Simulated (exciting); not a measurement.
# AlPt (Pm-3m) in exciting: settings compared

One crystal, AlPt, is run at these levels: mPWPW91, LDA-HL; tasks: band structure.

All numbers are computed with exciting sodium; they aren't measurements. Logs are shortened: lines on timing, memory, paths and dates and some standing lists are left out, and cuts for length are marked.

## Step 1: Starting point

The structure is cubic, space group Pm-3m (No. 221). Conventional cell: a = 3.092 Å, b = 3.092 Å, c = 3.092 Å, α = 90.00°, β = 90.00°, γ = 90.00°. Around Pt (site symmetry m-3m) lie 8 Al at 2.68 Å. Al (site symmetry m-3m) is surrounded by 8 Pt at 2.68 Å.

Measurements of this composition are mostly on another form, of space group No. 198.

## Step 2: Band structure, mPWPW91

Input file run_exciting.py:

```python
import subprocess
import xml.etree.ElementTree as ET
from ase.io import read
from ase.units import Bohr

atoms = read("AlPt.cif")
import spglib
from ase import Atoms
cell, positions, numbers = spglib.find_primitive((atoms.cell[:], atoms.get_scaled_positions(), atoms.numbers), symprec=1e-5)
atoms = Atoms(numbers, cell=cell, scaled_positions=positions, pbc=True)
rmt = {'Pt': 2.3, 'Al': 2.0}  # bohr
tasks = """
<groundstate do="fromscratch" ngridk="9 9 9" rgkmax="6.8" gmaxvr="14" lmaxapw="10" lmaxmat="10" lmaxvr="8" stype="Fermi Dirac" swidth="0.00367493" nempty="14" ValenceRelativity="iora*" epsengy="1e-05" epspot="1e-05" maxscl="60" outputlevel="normal">
  <libxc exchange="XC_GGA_X_MPW91" correlation="XC_GGA_C_PW91"/>
</groundstate>
<properties>
  <bandstructure>
    <plot1d>
      <path steps="120">
        <point coord="0 0 0" label="G"/>
        <point coord="0 0.5 0" label="X"/>
        <point coord="0.5 0.5 0" label="M"/>
        <point coord="0 0 0" label="G"/>
        <point coord="0.5 0.5 0.5" label="R"/>
        <point coord="0 0.5 0" label="X" breakafter="true"/>
        <point coord="0.5 0.5 0" label="M"/>
        <point coord="0.5 0.5 0.5" label="R"/>
      </path>
    </plot1d>
  </bandstructure>
  <dos nwdos="300" winddos="-0.6 0.5" inttype="tetra" ngrdos="100" nsmdos="1"/>
  <chargedensityplot>
    <plot3d>
      <box grid="16 16 16">
        <origin coord="0 0 0"/>
        <point coord="1 0 0"/>
        <point coord="0 1 0"/>
        <point coord="0 0 1"/>
      </box>
    </plot3d>
  </chargedensityplot>
  <elfplot>
    <plot3d>
      <box grid="16 16 16">
        <origin coord="0 0 0"/>
        <point coord="1 0 0"/>
        <point coord="0 1 0"/>
        <point coord="0 0 1"/>
      </box>
    </plot3d>
  </elfplot>
  <exccplot>
    <plot3d>
      <box grid="16 16 16">
        <origin coord="0 0 0"/>
        <point coord="1 0 0"/>
        <point coord="0 1 0"/>
        <point coord="0 0 1"/>
      </box>
    </plot3d>
  </exccplot>
</properties>
"""

root = ET.Element("input")
ET.SubElement(root, "title").text = "AlPt"
structure = ET.SubElement(root, "structure", speciespath="./", tshift="false")
crystal = ET.SubElement(structure, "crystal", scale="1.0")
for vector in atoms.cell / Bohr:
    ET.SubElement(crystal, "basevect").text = " ".join(f"{x:.12f}" for x in vector)
symbols = atoms.get_chemical_symbols()
for element in dict.fromkeys(symbols):
    species = ET.SubElement(structure, "species", speciesfile=element + ".xml", rmt=str(rmt[element]))
    for symbol, position in zip(symbols, atoms.get_scaled_positions(wrap=False)):
        if symbol == element:
            ET.SubElement(species, "atom", coord=" ".join(f"{x:.12f}" for x in position))
root.extend(ET.fromstring("<tasks>" + tasks + "</tasks>"))
ET.indent(root)
ET.ElementTree(root).write("input.xml")
subprocess.run(["exciting_smp"], check=True)
```

Input file AlPt.cif:

```cif
data_AlPt
_cell_length_a 3.09154600
_cell_length_b 3.09154600
_cell_length_c 3.09154600
_cell_angle_alpha 90.00000000
_cell_angle_beta 90.00000000
_cell_angle_gamma 90.00000000
_space_group_name_H-M_alt 'Pm-3m'
_space_group_name_Hall '-P 4 2 3'
_space_group_IT_number 221
loop_
_space_group_symop_operation_xyz
'x,y,z'
'-x,-y,-z'
'-y,x,z'
'y,-x,-z'
'-x,-y,z'
'x,y,-z'
'y,-x,z'
'-y,x,-z'
'x,-y,-z'
'-x,y,z'
'-y,-x,-z'
'y,x,z'
'-x,y,-z'
'x,-y,z'
'y,x,-z'
'-y,-x,z'
'z,x,y'
'-z,-x,-y'
'z,-y,x'
'-z,y,-x'
'z,-x,-y'
'-z,x,y'
'z,y,-x'
'-z,-y,x'
'-z,x,-y'
'z,-x,y'
'-z,-y,-x'
'z,y,x'
'-z,-x,y'
'z,x,-y'
'-z,y,x'
'z,-y,-x'
'y,z,x'
'-y,-z,-x'
'x,z,-y'
'-x,-z,y'
'-y,z,-x'
'y,-z,x'
'-x,z,y'
'x,-z,-y'
'-y,-z,x'
'y,z,-x'
'-x,-z,-y'
'x,z,y'
'y,-z,-x'
'-y,z,x'
'x,-z,y'
'-x,z,-y'
loop_
_atom_site_label
_atom_site_type_symbol
_atom_site_symmetry_multiplicity
_atom_site_Wyckoff_symbol
_atom_site_fract_x
_atom_site_fract_y
_atom_site_fract_z
_atom_site_occupancy
Pt1 Pt 1 b 0.5000000000 0.5000000000 0.5000000000 1
Al1 Al 1 a 0.0000000000 0.0000000000 0.0000000000 1
```

Potentials or basis: all-electron LAPW+lo, shipped species files, valence relativity iora*.

Started as:

```console
$ OMP_NUM_THREADS=1 python run_exciting.py
```

The program printed:

```text
================================================================================
EXCITING SODIUM started
[... 10 lines left out ...]

 Lattice vectors (cartesian) :
      5.8421752454      0.0000000000      0.0000000000
      0.0000000000      5.8421752454      0.0000000000
      0.0000000000      0.0000000000      5.8421752454

 Reciprocal lattice vectors (cartesian) :
      1.0754873045      0.0000000000      0.0000000000
      0.0000000000      1.0754873045      0.0000000000
      0.0000000000      0.0000000000      1.0754873045

 Unit cell volume                           :     199.3993510609
 Brillouin zone volume                      :       1.2439870648

 Species :    1 (Pt)
     parameters loaded from                 :    Pt.xml
     name                                   :    platinum
     nuclear charge                         :     -78.00000000
     electronic charge                      :      78.00000000
     atomic mass                            :  355605.43990000
     muffin-tin radius                      :       2.30000000
     # of radial points in muffin-tin       :     450

     atomic positions (lattice) :
       1 :   0.50000000  0.50000000  0.50000000

 Species :    2 (Al)
     parameters loaded from                 :    Al.xml
     name                                   :    aluminium
     nuclear charge                         :     -13.00000000
     electronic charge                      :      13.00000000
     atomic mass                            :   49184.33493000
     muffin-tin radius                      :       2.00000000
     # of radial points in muffin-tin       :     300

     atomic positions (lattice) :
       1 :   0.00000000  0.00000000  0.00000000

 Total number of atoms per unit cell        :       2

 Spin treatment                             :    spin-unpolarised

 Number of Bravais lattice symmetries       :      48
 Number of crystal symmetries               :      48

 k-point grid                               :       9    9    9
 Total number of k-points                   :      35
 k-point set is reduced with crystal symmetries

 R^MT_min * |G+k|_max (rgkmax)              :       6.80000000
 Species with R^MT_min                      :       2 (Al)
 Maximum |G+k| for APW functions            :       3.40000000
 Maximum |G| for potential and density      :      14.00000000

 G-vector grid sizes                        :      27    27    27
 Total number of G-vectors                  :    9171

 Maximum angular momentum used for
     APW functions                          :      10
     computing H and O matrix elements      :      10
     potential and density                  :       8
     inner part of muffin-tin               :       2

 Total nuclear charge                       :     -91.00000000
 Total electronic charge                    :      91.00000000
 Total core charge                          :      52.00000000
 Total valence charge                       :      39.00000000

 Number of empty states                     :      14
 Total number of valence states             :      34

 Maximum Hamiltonian size                   :     174
 Maximum number of plane-waves              :     141
 Total number of local-orbitals             :      33

 Exchange-correlation type                  :     100
     libxc; exchange: mPW91 of Adamo & Barone; correlation: Perdew & Wang 91 (see libxc for references)

 Smearing scheme                            :    Fermi-Dirac
 Smearing width                             :       0.00367493

 Using multisecant Broyden potential mixing
[... 16 lines left out ...]
+ SCF iteration number :    1                                                  +
++++++++++++++++++++++++++++++++++++++++++++++++++++++++++++++++++++++++++++++++
 Total energy                               :    -18667.84462854
 _______________________________________________________________
 Fermi energy                               :         0.45071392
 Kinetic energy                             :     21373.32673977
 Coulomb energy                             :    -39663.38224212
 Exchange energy                            :      -372.06952829
 Correlation energy                         :        -5.71959790

 DOS at Fermi energy (states/Ha/cell)       :        25.42608378

 Electron charges :
     core                                   :        52.00000000
     core leakage                           :         0.00361905
     valence                                :        39.00000000
     interstitial                           :         4.55204412
     charge in muffin-tin spheres :
                  atom     1    Pt          :        75.52884722
                  atom     2    Al          :        10.91910867
     total charge in muffin-tins            :        86.44795588
     total charge                           :        91.00000000
[... 490 lines left out ...]
 Electron charges :
     core                                   :        52.00000000
     core leakage                           :         0.00342673
     valence                                :        39.00000000
     interstitial                           :         4.27852759
     charge in muffin-tin spheres :
                  atom     1    Pt          :        75.86513347
                  atom     2    Al          :        10.85633894
     total charge in muffin-tins            :        86.72147241
     total charge                           :        91.00000000

 RMS change in effective potential (target) :  0.128537E-07  ( 0.100000E-04)
 Absolute change in total energy   (target) :  0.748235E-05  ( 0.100000E-04)
 Charge distance                   (target) :  0.206542E-08  ( 0.100000E-04)

++++++++++++++++++++++++++++++++++++++++++++++++++++++++++++++++++++++++++++++++
| Convergency criteria checked for the last 2 iterations                       +
| Convergence targets achieved. Performing final SCF iteration                 +
++++++++++++++++++++++++++++++++++++++++++++++++++++++++++++++++++++++++++++++++
 Total energy                               :    -18691.71916881
 _______________________________________________________________
 Fermi energy                               :         0.40320014
 Kinetic energy                             :     21355.32627052
 Coulomb energy                             :    -39668.87874265
 Exchange energy                            :      -372.44518513
 Correlation energy                         :        -5.72151155

 DOS at Fermi energy (states/Ha/cell)       :        20.14471818

 Electron charges :
     core                                   :        52.00000000
     core leakage                           :         0.00342673
     valence                                :        39.00000000
     interstitial                           :         4.27852761
     charge in muffin-tin spheres :
                  atom     1    Pt          :        75.86513344
                  atom     2    Al          :        10.85633895
     total charge in muffin-tins            :        86.72147239
     total charge                           :        91.00000000

++++++++++++++++++++++++++++++++++++++++++++++++++++++++++++++++++++++++++++++++
[... 12 lines left out ...]
| EXCITING SODIUM stopped                                                      =
================================================================================
```

Wall time 89 s (1 thread of Arm Neoverse V2, shared host); peak memory 0.13 GiB.

Results:

- Band gap on the k mesh: none (metal or under the smearing width)
- All electrons inside the program's atomic spheres: Pt 75.87; Al 10.86 (radii Pt 2.3, Al 2.0 bohr)
- Density of states at the Fermi level: 0.74 states/eV per cell

Levels at the corners of the path, in eV from the Fermi level:
| point | band 15 | band 16 | band 17 | band 18 | band 19 | band 20 | band 21 | band 22 | band 23 | band 24 |
| --- | --- | --- | --- | --- | --- | --- | --- | --- | --- | --- |
| Γ | -5.57 | -5.57 | -2.63 | -2.63 | -2.63 | 3.88 | 3.88 | 3.88 | 9.22 | 9.22 |
| X | -6.96 | -4.99 | -4.05 | -4.05 | -2.43 | -0.91 | 6.25 | 8.62 | 8.62 | 10.23 |
| M | -5.53 | -3.70 | -3.70 | -3.04 | -3.04 | -1.41 | 0.95 | 3.40 | 8.43 | 12.21 |
| Γ | -5.57 | -5.57 | -2.63 | -2.63 | -2.63 | 3.88 | 3.88 | 3.88 | 9.22 | 9.22 |
| R | -6.40 | -6.40 | -1.34 | -1.34 | 0.62 | 1.84 | 1.84 | 1.84 | 4.73 | 6.09 |
| X | -6.96 | -4.99 | -4.05 | -4.05 | -2.43 | -0.91 | 6.25 | 8.62 | 8.62 | 10.23 |
| M | -5.53 | -3.70 | -3.70 | -3.04 | -3.04 | -1.41 | 0.95 | 3.40 | 8.43 | 12.21 |
| R | -6.40 | -6.40 | -1.34 | -1.34 | 0.62 | 1.84 | 1.84 | 1.84 | 4.73 | 6.09 |

States per cell in windows of 1 eV (zero at the Fermi level; states under -8 eV left out):
```
from (eV)  total
     -8.0   0.93
     -7.0   0.89
     -6.0   2.14
     -5.0   2.20
     -4.0   3.22
     -3.0   1.28
     -2.0   0.39
     -1.0   0.97
      0.0   0.58
      1.0   0.59
      2.0   0.85
      3.0   0.87
      4.0   0.84
      5.0   0.95
      6.0   1.04
      7.0   0.96
```

Caveat: spin-orbit coupling is left out, which moves the levels of the heavy elements.

## Step 3: Band structure, LDA-HL, spin-orbit coupling, no magnetisation

Input file input.xml:

```xml
<input>
  <title>AlPt</title>
  <structure speciespath="./" tshift="false">
    <crystal scale="1.88972612463">
      <basevect>3.091546000000 0.000000000000 0.000000000000</basevect>
      <basevect>0.000000000000 3.091546000000 0.000000000000</basevect>
      <basevect>0.000000000000 0.000000000000 3.091546000000</basevect>
    </crystal>
    <species speciesfile="Pt.xml" rmt="2.3">
      <atom coord="0.500000000000 0.500000000000 0.500000000000"/>
    </species>
    <species speciesfile="Al.xml" rmt="2">
      <atom coord="0.000000000000 0.000000000000 0.000000000000"/>
    </species>
  </structure>
  <groundstate do="fromscratch" ngridk="9 9 9" rgkmax="6.8" gmaxvr="14" lmaxapw="10" lmaxmat="10" lmaxvr="8" stype="Methfessel-Paxton 1" swidth="0.00183747" nempty="50" ValenceRelativity="iora*" epsengy="1e-05" epspot="1e-05" maxscl="60" outputlevel="normal">
    <libxc exchange="XC_LDA_X" correlation="XC_LDA_C_HL"/>
    <spin spinorb="true"/>
  </groundstate>
  <properties>
    <bandstructure>
      <plot1d>
        <path steps="80">
          <point coord="0 0 0" label="G"/>
          <point coord="0 0.5 0" label="X"/>
          <point coord="0.5 0.5 0" label="M"/>
          <point coord="0 0 0" label="G"/>
          <point coord="0.5 0.5 0.5" label="R"/>
          <point coord="0 0.5 0" label="X" breakafter="true"/>
          <point coord="0.5 0.5 0" label="M"/>
          <point coord="0.5 0.5 0.5" label="R"/>
        </path>
      </plot1d>
    </bandstructure>
    <dos nwdos="300" winddos="-0.6 0.5" inttype="tetra" ngrdos="100" nsmdos="1"/>
    <chargedensityplot>
      <plot3d>
        <box grid="16 16 16">
          <origin coord="0 0 0"/>
          <point coord="1 0 0"/>
          <point coord="0 1 0"/>
          <point coord="0 0 1"/>
        </box>
      </plot3d>
    </chargedensityplot>
    <elfplot>
      <plot3d>
        <box grid="16 16 16">
          <origin coord="0 0 0"/>
          <point coord="1 0 0"/>
          <point coord="0 1 0"/>
          <point coord="0 0 1"/>
        </box>
      </plot3d>
    </elfplot>
    <exccplot>
      <plot3d>
        <box grid="16 16 16">
          <origin coord="0 0 0"/>
          <point coord="1 0 0"/>
          <point coord="0 1 0"/>
          <point coord="0 0 1"/>
        </box>
      </plot3d>
    </exccplot>
  </properties>
</input>
```

Potentials or basis: all-electron LAPW+lo, shipped species files, valence relativity iora*.

Started as:

```console
$ OMP_NUM_THREADS=1 exciting_smp
```

Wall time 5.6 min (1 thread of Arm Neoverse V2, shared host); peak memory 0.15 GiB.

It converged, with:

```yaml
Band_gap_on_the_k_mesh: none (metal or under the smearing width)
All_electrons_inside_the_program's_atomic_spheres: Pt 75.86; Al 10.87 (radii Pt 2.3, Al 2.0 bohr)
```

Levels at the corners of the path, in eV from the Fermi level:
```csv
point,band 34,band 35,band 36,band 37,band 38,band 39,band 40,band 41,band 42,band 43
Γ,-2.78,-2.78,-2.78,-2.01,-2.01,3.39,3.39,4.18,4.18,4.18
X,-4.35,-3.73,-3.73,-2.24,-2.24,-0.78,-0.78,6.31,6.31,8.22
M,-3.49,-3.25,-3.25,-2.68,-2.68,-1.33,-1.33,1.01,1.01,3.45
Γ,-2.78,-2.78,-2.78,-2.01,-2.01,3.39,3.39,4.18,4.18,4.18
R,-1.30,-1.30,-1.30,0.58,0.58,0.96,0.96,2.42,2.42,2.42
X,-4.35,-3.73,-3.73,-2.24,-2.24,-0.78,-0.78,6.31,6.31,8.22
M,-3.49,-3.25,-3.25,-2.68,-2.68,-1.33,-1.33,1.01,1.01,3.45
R,-1.30,-1.30,-1.30,0.58,0.58,0.96,0.96,2.42,2.42,2.42
```

States per cell in windows of 1 eV (zero at the Fermi level; states under -8 eV left out):
| from (eV) | total |
| --- | --- |
| -8.0 | 0.95 |
| -7.0 | 0.99 |
| -6.0 | 2.29 |
| -5.0 | 2.24 |
| -4.0 | 2.47 |
| -3.0 | 1.71 |
| -2.0 | 0.36 |
| -1.0 | 1.01 |
| 0.0 | 0.60 |
| 1.0 | 0.61 |
| 2.0 | 0.85 |
| 3.0 | 0.86 |
| 4.0 | 0.84 |
| 5.0 | 0.93 |
| 6.0 | 1.08 |
| 7.0 | 0.94 |

Caveat: total energies with spin-orbit coupling aren't reliable in this program, so none is listed and the log's shouldn't be used.
